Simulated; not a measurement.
Two inputs for SnClF

Cell: a COD entry, taken as it stands.

Space group Pnma (No. 62); a = 6.1260, b = 4.3650, c = 10.1360 Å.

| site | Wyckoff | site symmetry | x | y | z |
| --- | --- | --- | --- | --- | --- |
| Sn | 4c | .m. | 0.2122 | 0.2500 | 0.0861 |
| Cl | 4c | .m. | 0.3947 | 0.2500 | 0.8638 |
| F | 4c | .m. | 0.4027 | 0.2500 | 0.5195 |

One atom of each set is listed.

Reference run. All values are calculated (DFT, PBE, plane waves and PAW, scalar-relativistic, 420 eV cutoff, Γ-centred 4×5×3 k-points, Fermi–Dirac smearing 0.02 eV), not measured.

Task: The input is changed as follows: `scf.occupations.method`: fermi_dirac → methfessel_paxton; `scf.occupations.width`: 0.02 → 0.01. What happens to V_zz (10²¹ V/m²) and η?

Result: 

```
site  V_zz reference  η reference  V_zz changed  η changed
  Sn          -19.52         0.49        -19.52       0.49
  Cl            9.86         0.02          9.86       0.02
   F           -6.81         0.44         -6.81       0.44
```

All printed values agree. The gap of 3.4 eV is far wider than the smearing, so the levels stay full or empty whatever the smearing's form; with a small gap this would fail. SCF iterations: 6 and 6.

On the reference run: The largest force is 0.5 eV/Å, so the atoms aren't at the calculated equilibrium and relaxing them would move these values. Without spin–orbit coupling (the program notes it for Sn) the gradients can shift by some per cent, and by up to a factor of two, as the program warns.

Time and hardware: of two timed runs behind this (inputs of 12 atoms), the shorter took 20 s of wall time and the longer 23 s, on one thread of Intel Xeon Platinum 8375C (Ice Lake). Launch command: `dft run input.yaml --threads 1 --pin off --max-ram 2560MiB --backend cpu --events-out ev --progress --plain --runs-dir out`. The hosts were shared, and the program was a development build.
